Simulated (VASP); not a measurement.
# SrAl4 (w03) (I4/mmm) in VASP: relaxation of cell and atoms with PBEsol

Aim: the relaxation of cell and atoms of SrAl4 (w03) with PBEsol.

Program: VASP 6.6.1. These are calculated values, not measurements. Logs are shortened: lines on timing, memory, paths and dates and some standing lists are left out, and cuts for length are marked.

## 1. Starting point

The structure is tetragonal, space group I4/mmm (No. 139). Conventional cell: a = 4.442 Å, b = 4.442 Å, c = 11.084 Å, α = 90.00°, β = 90.00°, γ = 90.00°. Sr (site symmetry 4/mmm) has 16 Al at 3.35 to 3.55 Å as nearest neighbours. Around Al (site symmetry -4m2) lie 8 Al at 2.75 to 3.14 Å. Around Al (site symmetry 4mm) lie 1 Al at 2.31 Å.

## 2. Relaxation of cell and atoms, PBEsol

INCAR

```
ALGO = Normal
EDIFF = 1E-6
EDIFFG = -0.05
ENCUT = 600
GGA = PS
IBRION = 2
ISIF = 3
ISMEAR = 0
LASPH = T
LCHARG = F
LREAL = F
LWAVE = F
NELM = 100
NSW = 100
PREC = Accurate
SIGMA = 0.1
```

KPOINTS

```
k-points
0
Gamma
  6 6 6
```

POSCAR

```
SrAl4
1.0
   -2.2212000000      2.2212000000      5.5418000000
    2.2212000000     -2.2212000000      5.5418000000
    2.2212000000      2.2212000000     -5.5418000000
Sr Al
1 4
Direct
    0.0000000000      0.0000000000      0.0000000000
    0.7500000000      0.2500000000      0.5000000000
    0.2500000000      0.7500000000      0.5000000000
    0.3957180000      0.3957180000      0.0000000000
    0.6042820000      0.6042820000      0.0000000000
```

Potentials or basis: VASP PAW PBE potentials, release 64 (Sr_sv, Al).

On the command line:

```sh
$ cat potpaw_PBE.64/Sr_sv/POTCAR potpaw_PBE.64/Al/POTCAR > POTCAR
$ mpirun -np 1 vasp_std > vasp.out
```

OUTCAR:

```text
EDIFF = 1E-6
   EDIFFG = -0.05
   ENCUT = 600
   GGA = PS
   IBRION = 2
   ISIF = 3
   ISMEAR = 0
   LASPH = T
   LREAL = F
   NELM = 100
   NSW = 100
   PREC = Accurate

 ion  position               nearest neighbor table
   1  0.000  0.000  0.000-   5 3.35   5 3.35   5 3.35   4 3.35   5 3.35   4 3.35   4 3.35   4 3.35
                             2 3.55   3 3.55   2 3.55   3 3.55   2 3.55   2 3.55   3 3.55   3 3.55
   2  0.750  0.250  0.500-   4 2.75   5 2.75   4 2.75   5 2.75   3 3.14   3 3.14   3 3.14   3 3.14
                             1 3.55   1 3.55   1 3.55   1 3.55
   3  0.250  0.750  0.500-   4 2.75   5 2.75   4 2.75   5 2.75   2 3.14   2 3.14   2 3.14   2 3.14
                             1 3.55   1 3.55   1 3.55   1 3.55
   4  0.396  0.396  0.000-   5 2.31   3 2.75   2 2.75   3 2.75   2 2.75   1 3.35   1 3.35   1 3.35
                             1 3.35
   5  0.604  0.604  0.000-   4 2.31   2 2.75   3 2.75   2 2.75   3 2.75   1 3.35   1 3.35   1 3.35
                             1 3.35

  LATTYP: Found a body centered tetragonal cell.
 ALAT       =     4.4424000000
 C/A-ratio  =     2.4949576805

  Lattice vectors:

 A1 = (  -2.2212000000,   2.2212000000,   5.5418000000)
 A2 = (   2.2212000000,  -2.2212000000,   5.5418000000)
 A3 = (   2.2212000000,   2.2212000000,  -5.5418000000)

Analysis of symmetry for initial positions (statically):
=====================================================================
 Subroutine PRICEL returns:
 Original cell was already a primitive cell.

 Routine SETGRP: Setting up the symmetry group for a
 body centered tetragonal supercell.

 Subroutine GETGRP returns: Found 16 space group operations
 (whereof 16 operations were pure point group operations)
 out of a pool of 16 trial point group operations.

The static configuration has the point symmetry D_4h.

Analysis of symmetry for dynamics (positions and initial velocities):
=====================================================================
 Subroutine PRICEL returns:
 Original cell was already a primitive cell.

 Routine SETGRP: Setting up the symmetry group for a
 body centered tetragonal supercell.

 Subroutine GETGRP returns: Found 16 space group operations
 (whereof 16 operations were pure point group operations)
 out of a pool of 16 trial point group operations.

The dynamic configuration has the point symmetry D_4h.

 Subroutine INISYM returns: Found 16 space group operations
 (whereof 16 operations are pure point group operations),
 and found     1 'primitive' translations

----------------------------------------------------------------------------------------

                                     Primitive cell

  volume of cell :     109.3670

  direct lattice vectors                    reciprocal lattice vectors
    -2.221200000  2.221200000  5.541800000     0.000000000  0.225103548  0.090223393
     2.221200000 -2.221200000  5.541800000     0.225103548  0.000000000  0.090223393
     2.221200000  2.221200000 -5.541800000     0.225103548  0.225103548  0.000000000

  length of vectors
     6.370165313  6.370165313  6.370165313     0.242511583  0.242511583  0.318344490

  position of ions in fractional coordinates (direct lattice)
     0.000000000  0.000000000  0.000000000
     0.750000000  0.250000000  0.500000000
     0.250000000  0.750000000  0.500000000
     0.395718000  0.395718000  0.000000000
     0.604282000  0.604282000  0.000000000

  ion indices of the primitive-cell ions
   primitive index   ion index
                 1           1
                 2           2
                 3           3
                 4           4
                 5           5

----------------------------------------------------------------------------------------

 KPOINTS: k-points

Automatic generation of k-mesh.
 Grid dimensions read from file:
 generate k-points for:    6    6    6

 Generating k-lattice:

  Cartesian coordinates                     Fractional coordinates (reciprocal lattice)
     0.000000000  0.037517258  0.015037232     0.166666667  0.000000000 -0.000000000
     0.037517258  0.000000000  0.015037232     0.000000000  0.166666667 -0.000000000
     0.037517258  0.037517258  0.000000000     0.000000000  0.000000000  0.166666667

  Length of vectors
     0.040418597  0.040418597  0.053057415

  Shift w.r.t. Gamma in fractional coordinates (k-lattice)
     0.000000000  0.000000000  0.000000000

 Subroutine IBZKPT returns following result:
 ===========================================

 Found     30 irreducible k-points:

 Following reciprocal coordinates:
            Coordinates               Weight
  0.000000  0.000000  0.000000      1.000000
  0.166667  0.000000  0.000000      8.000000
  0.333333  0.000000 -0.000000      8.000000
  0.500000  0.000000  0.000000      4.000000
  0.166667  0.166667 -0.000000      8.000000
  0.333333  0.166667 -0.000000     16.000000
[... 16 lines left out ...]
 -0.333333 -0.333333  0.166667      8.000000
 -0.166667 -0.333333  0.166667      8.000000
 [... further k-points ...]
   k-points           NKPTS =     30   k-points in BZ     NKDIM =     30   number of bands    NBANDS=     15
   number of dos      NEDOS =    301   number of ions     NIONS =      5
   total plane-waves  NPLWV = 157464
   dimension x,y,z NGX =    54 NGY =   54 NGZ =   54
   dimension x,y,z NGXF=   108 NGYF=  108 NGZF=  108
   ions per type =               1   4
   NGX,Y,Z   is equivalent  to a cutoff of  14.09, 14.09, 14.09 a.u.
   NGXF,Y,Z  is equivalent  to a cutoff of  28.19, 28.19, 28.19 a.u.
 SYSTEM =  unknown system
   PREC   = accura    normal or accurate (medium, high low for compatibility)
   ISTART =      0    job   : 0-new  1-cont  2-samecut
   ICHARG =      2    charge: 1-file 2-atom 10-const
   ISPIN  =      1    spin polarized calculation?
   LNONCOLLINEAR =      F non collinear calculations
   LSORBIT =      F    spin-orbit coupling
   LASPH  =      T    aspherical Exc in radial PAW
   ENCUT  =  600.0 eV  44.10 Ry    6.64 a.u.  12.72 12.72 12.72*2*pi/ulx,y,z
   NELM   =    100;   NELMIN=  2; NELMDL= -5     # of ELM steps
   EDIFF  = 0.1E-05   stopping-criterion for ELM
   LREAL  =      F    real-space projection
   EDIFFG = -.5E-01   stopping-criterion for IOM
   NSW    =    100    number of steps for IOM
   IBRION =      2    ionic relax: 0-MD 1-quasi-New 2-CG
   NFREE  =      1    steps in history (QN), initial steepest desc. (CG)
   ISIF   =      3    stress and relaxation
   ISYM   =      2    0-nonsym 1-usesym 2-fastsym
   POTIM  = 0.5000    time-step for ionic-motion
   TEBEG  =    0.0;   TEEND  =   0.0 temperature during run
   PSTRESS=    0.0 pullay stress
   NELECT =      22.0000    total number of electrons
   NUPDOWN=      -1.0000    fix difference up-down
   EMIN   =  10.00;   EMAX   =-10.00  energy-range for DOS
   EFERMI =   0.00;   METHOD = LEGACY
   ISMEAR =     0;   SIGMA  =   0.10  broadening in eV -4-tet -1-fermi 0-gaus
   EFERMI_NEDOS =   21; number of points for ismear=-14 and -15
   IALGO  =     38    algorithm
   IMIX   =      4    mixing-type and parameters
     AMIX     =   0.40;   BMIX     =  1.00
     AMIX_MAG =   1.60;   BMIX_MAG =  1.00
  volume/ion in A,a.u.               =      21.87       147.61
  Fermi-wavevector in a.u.,A,eV,Ry     =   0.959225  1.812672 12.518883  0.920112
  Thomas-Fermi vector in A             =   2.088402
   LORBIT       =      0    0 simple, 1 ext, 2 COOP (PROOUT), +10 PAW based schemes
   GGA     = PS    functional components
   LHFCALC =     F    Hartree Fock is set to
   AEXX    =    0.0000 exact exchange contribution
   IVDW    =     0    specifies the selected vdW correction
   LEPSILON=     F    determine dielectric tensor
   LRPA    =     F    only Hartree local field effects (RPA)
 conjugate gradient relaxation of ions
 non-spin polarized calculation
 Gauss-broadening in eV      SIGMA  =   0.10
  energy-cutoff  :      600.00
  volume of cell :      109.37
 maximum number of plane-waves:      3688
 NGX is ok and might be reduce to    54
   NGX = 25   NGY = 25   NGZ = 25

--------------------------------------- Ionic step        1  -------------------------------------------

 number of electron      22.0000000 magnetization

 Free energy of the ion-electron system (eV)
  ---------------------------------------------------
  ext. energy  EPLUGINS =         0.00000000
  ---------------------------------------------------
  free energy    TOTEN  =       -18.98349927 eV

  energy without entropy =      -18.97565467  energy(sigma->0) =      -18.97957697

------------------------ aborting loop because EDIFF is reached ----------------------------------------

  FORCE on cell =-STRESS in cart. coord.  units (eV):
  Direction    XX          YY          ZZ          XY          YZ          ZX
  --------------------------------------------------------------------------------------
  -------------------------------------------------------------------------------------
  Total       -1.2931098     -1.2931098      2.9292466      0.0000000      0.0000000      0.0000000
  in kB      -18.9434820    -18.9434820     42.9121575      0.0000000      0.0000000      0.0000000
  external PRESSURE =       1.6750645 kB  Pullay stress =       0.0000000 kB
[... 102 lines left out ...]
  energy  without entropy=      -19.3027065571  energy(sigma->0) =      -19.30513054

--------------------------------------- Ionic step        4  -------------------------------------------

 number of electron      22.0000000 magnetization

 Free energy of the ion-electron system (eV)
  ---------------------------------------------------
  ext. energy  EPLUGINS =         0.00000000
  ---------------------------------------------------
  free energy    TOTEN  =       -19.31254165 eV

  energy without entropy =      -19.30742801  energy(sigma->0) =      -19.30998483

 E-fermi :   5.5134     XC(G=0):  -9.5494

 val. band max:        5.3937779453   @ k =   0.3333   0.3333   0.1667
 cond. band min:       5.5243635757   @ k =  -0.3333  -0.3333   0.1667
 fundamental gap:      0.1305856304
 Fermi energy:         5.5134165853

 k-point     1 :       0.0000    0.0000    0.0000
  band No.  band energies     occupation
      1     -29.8175      2.00000
      2     -11.9427      2.00000
      3     -11.8721      2.00000
      4     -11.8721      2.00000
      5      -3.8669      2.00000
      6       0.8649      2.00000
      7       1.0706      2.00000
      8       3.3056      2.00000
      9       3.3056      2.00000
     10       4.3064      2.00000
     11       5.1957      1.99999
     12       6.0219      0.00000
     13       6.0219      0.00000
     14       6.0601      0.00000
     15       8.7815      0.00000
[... 397 lines left out ...]
 k-point    24 :      -0.1667   -0.3333    0.1667
  band No.  band energies     occupation
      1     -29.8164      2.00000
      2     -11.9451      2.00000
      3     -11.9040      2.00000
      4     -11.8693      2.00000
      5      -3.4079      2.00000
      6      -0.5967      2.00000
      7       1.7546      2.00000
      8       3.1524      2.00000
      9       3.4866      2.00000
     10       4.6578      2.00000
     11       4.9338      2.00000
     12       6.0340      0.00000
     13       6.6985      0.00000
     14       7.4013      0.00000
     15       8.0394      0.00000

 [... further k-points ...]

------------------------ aborting loop because EDIFF is reached ----------------------------------------

  FORCE on cell =-STRESS in cart. coord.  units (eV):
  Direction    XX          YY          ZZ          XY          YZ          ZX
  --------------------------------------------------------------------------------------
  -------------------------------------------------------------------------------------
  Total        0.2173982      0.2173982     -0.1022485      0.0000000      0.0000000      0.0000000
  in kB        3.2154031      3.2154031     -1.5122948      0.0000000      0.0000000      0.0000000
  external PRESSURE =       1.6395038 kB  Pullay stress =       0.0000000 kB
[... 20 lines left out ...]
  FREE ENERGIE OF THE ION-ELECTRON SYSTEM (eV)
  ---------------------------------------------------
  free  energy   TOTEN  =       -19.3125416494 eV

  energy  without entropy=      -19.3074280108  energy(sigma->0) =      -19.30998483

 reached required accuracy - stopping structural energy minimisation
```

Run time: 4.6 min. Hardware: 1 thread of Intel Xeon Platinum 8488C (Sapphire Rapids), shared host; peak memory 0.43 GiB.

Results:

```
Free energy                            : -19.3125 eV
Relaxed volume                         : 21.67 Å³/atom
Relaxed cell                           : a = 6.436 Å, b = 6.436 Å, c = 6.436 Å, α = 140.19°, β = 140.19°, γ = 57.56°
Space group after relaxing (to 0.05 Å) : I4/mmm (No. 139)
Energy gained by relaxing              : 65.8 meV/atom
Ionic steps                            : 4
Pressure after relaxing                : 0.2 GPa
Largest force after relaxing           : 0.012 eV/Å
Band gap on the k mesh                 : none (metal or under the smearing width)
```

Forces on the atoms (eV/Å):
```
Sr   0.000  0.000  0.000
Al   0.000  0.000  0.000
Al   0.000  0.000  0.000
Al   0.000  0.000 -0.012
Al   0.000  0.000  0.012
```

Stress tensor (GPa, compression positive):
```
 0.32  0.00  0.00
 0.00  0.32  0.00
 0.00  0.00 -0.15
```

The path:
| step | energy change (eV) | largest force (eV/Å) | pressure (GPa) | volume (Å³) |
| --- | --- | --- | --- | --- |
| 1 | 0.0000 | 2.6107 | 0.17 | 109.37 |
| 2 | -0.3233 | 0.0102 | -0.60 | 109.67 |
| 3 | -0.3241 | 0.0900 | -0.62 | 109.66 |
| 4 | -0.3290 | 0.0117 | 0.16 | 108.33 |

Final structure:
```
CELL_PARAMETERS angstrom
-2.19111 2.19111 5.64081
2.19111 -2.19111 5.64081
2.19111 2.19111 -5.64081
ATOMIC_POSITIONS crystal
Sr 0.00000 0.00000 0.00000
Al 0.75000 0.25000 0.50000
Al 0.25000 0.75000 0.50000
Al 0.38448 0.38448 0.00000
Al 0.61552 0.61552 0.00000
```

Caveat: the PAW data sets were made with another functional, which shifts forces and pressure a little; the relaxation stopped at a loose force limit of 0.05 eV/Å, so its end isn't a converged minimum.
